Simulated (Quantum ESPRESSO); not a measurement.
**AgI under changes of volume**

One of the cells (29.346 Å³/atom); the others are scaled copies at fixed shape and fractional positions:

```
CELL_PARAMETERS angstrom
0.00000 3.08450 3.08450
3.08450 0.00000 3.08450
3.08450 3.08450 0.00000
ATOMIC_POSITIONS crystal
I 0.50000 0.50000 0.50000
Ag 0.00000 0.00000 0.00000
```

Measurements of this composition are mostly on another form, of space group No. 229.

- Program: Quantum ESPRESSO 7.5
- Functional: PBEsol
- Potentials or basis: GBRV 1.5 PBEsol
- Cutoff: 762 eV
- Density cutoff: 6095 eV
- k mesh: 8 × 8 × 8
- Occupations: fermi-dirac, width 0.05 eV
- Spin: no spin polarisation

| volume (Å³/atom) | energy over the lowest point (meV/atom) | pressure (GPa) | gap on the mesh (eV) |
| --- | --- | --- | --- |
| 27.586 | 0.00 | -1.4 | 0.46 |
| 28.173 | 6.06 | -2.2 | 0.52 |
| 28.759 | 14.84 | -2.9 | 0.57 |
| 29.346 | 26.00 | -3.5 | 0.63 |
| 29.933 | 39.15 | -4.0 | 0.68 |
| 30.520 | 54.06 | -4.5 | 0.73 |
| 31.107 | ? | ? | ? |

**Question.** What does the run at 31.107 Å³/atom give?

**Answer.** Energy over the lowest point 70.49 meV/atom; pressure -4.8 GPa; gap on the mesh 0.77 eV.

Worked out: A Birch-Murnaghan fit of order 3 (a polynomial in V^(-2/3)) to the other rows has its minimum at 26.82 Å³/atom, just outside them, with B0 = V·E''(V) = 48 GPa and B' = 5.7. It gives 70.43 meV/atom at 31.107 Å³/atom, against the run's 70.49, and -dE/dV = -4.6 GPa, against -4.8. A straight line through the other rows of the gap, of slope 2.67 eV per unit of ln V, extrapolates to 0.78 eV, against the run's 0.77.

Energies are extrapolated to zero smearing.

Caveats: spin-orbit coupling is left out, which moves the levels of the heavy elements.

A mesh can miss the band edges.

Time and hardware: 7 timed runs behind this (PBEsol single point; inputs of 2 atoms) took 21 to 28 s of wall time each (median 23 s), on 2 MPI ranks of Arm Neoverse V1. Launch command: `OMP_NUM_THREADS=1 mpirun -n 2 pw.x -nk 2 -in pw.in > pw.out`. The hosts were shared with other jobs.
